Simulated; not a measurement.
## SrC2 as a strained film

Level of theory: DFT PBE, scalar-relativistic, plane waves, PAW. (420 eV cutoff, 8×8×4 k-mesh, Gaussian smearing of 0.02 eV, no spin polarisation)

Starting point, cell and atoms relaxed:

```
CELL_PARAMETERS angstrom
4.12318 0.00000 0.00000
0.00000 4.12318 0.00000
0.00000 0.00000 6.80571
ATOMIC_POSITIONS crystal
Sr 0.00000 0.00000 0.00000
Sr 0.50000 0.50000 0.50000
C 0.00000 0.00000 0.40735
C 0.50000 0.50000 0.09265
C 0.50000 0.50000 0.90735
C 0.00000 0.00000 0.59265
```

The a-b plane is strained alike in both directions, as on a substrate, while c and the atoms relax within the symmetry that the strain leaves. Stress is positive in compression; energies are free energies at the smearing used, per atom.

```tsv
strain (%)	c (Å)	σ in plane (GPa)	ΔE (meV/atom)
-6.0	6.8873	9.29	57.06
-4.0	6.8589	5.42	23.46
-2.0	6.8316	2.38	5.45
+0.0	6.8057	0.00	0.00
+2.0	6.7805	-1.84	4.65
+4.0	6.7566	-3.24	17.34
+6.0	6.7337	-4.29	36.32
```

Question: Get the biaxial modulus twice, from the stresses and from the energies of the innermost pair.

Answer: From stress: M = −Δσ/Δε = (2.38 − (-1.84)) / 0.040 = 105 GPa. Two in-plane directions each store σε/2, so the energy density is Mε²: M = (mean ΔE)/(V ε²) = 5.05 meV / (19.284 Å³ × 0.020²) × 0.16022 GPa Å³/meV = 105 GPa. The two agree.

Question: How well does Mε², with M from the stresses, predict the outermost points?

Answer: 45.7 meV predicted against 57.1 computed at -6.0 %; 45.7 meV predicted against 36.3 computed at +6.0 %. Compression costs more than stretching, the usual sign of bonds that stiffen as they shorten.

Question: How does c respond, and up to what thickness can a film with 1 % or 2 % misfit stay coherent on a thick substrate?

Answer: c answers with ε_c = −0.19 ε. In an isotropic solid that ratio is 2ν/(1 − ν), so ν = r/(2 + r) = 0.09. A film of thickness h stores Mε²h per area, 10.5 mJ/m² per nm at 1 %. The Matthews–Blakeslee balance for pure edge misfit dislocations, h = b/(8πf(1 + ν)) × (ln(h/b) + 1), with b taken as the in-plane vector a = 4.12 Å, solved by iteration, gives 5.4 nm at f = 1 % and 1.9 nm at 2 %. This is an isotropic estimate in which the moduli cancel; the real Burgers vector, glide system, anisotropy and slow kinetics can shift it by a factor of a few, mostly upward.

Timing: 14 of the runs behind this (inputs of 6 atoms) needed 5.6 to 23 s of wall time each (median 13 s), on one thread (processor not recorded). Among them: PBE single point, 5.6 s; PBE cell relaxation (6 runs), 18 to 23 s each. Launch command of the longest: `dft run input.yaml --threads 1 --pin off --max-ram 1331MiB --backend cpu --events-out ev --progress --plain --runs-dir out`. This isn't a like-for-like benchmark. The program was a development build.
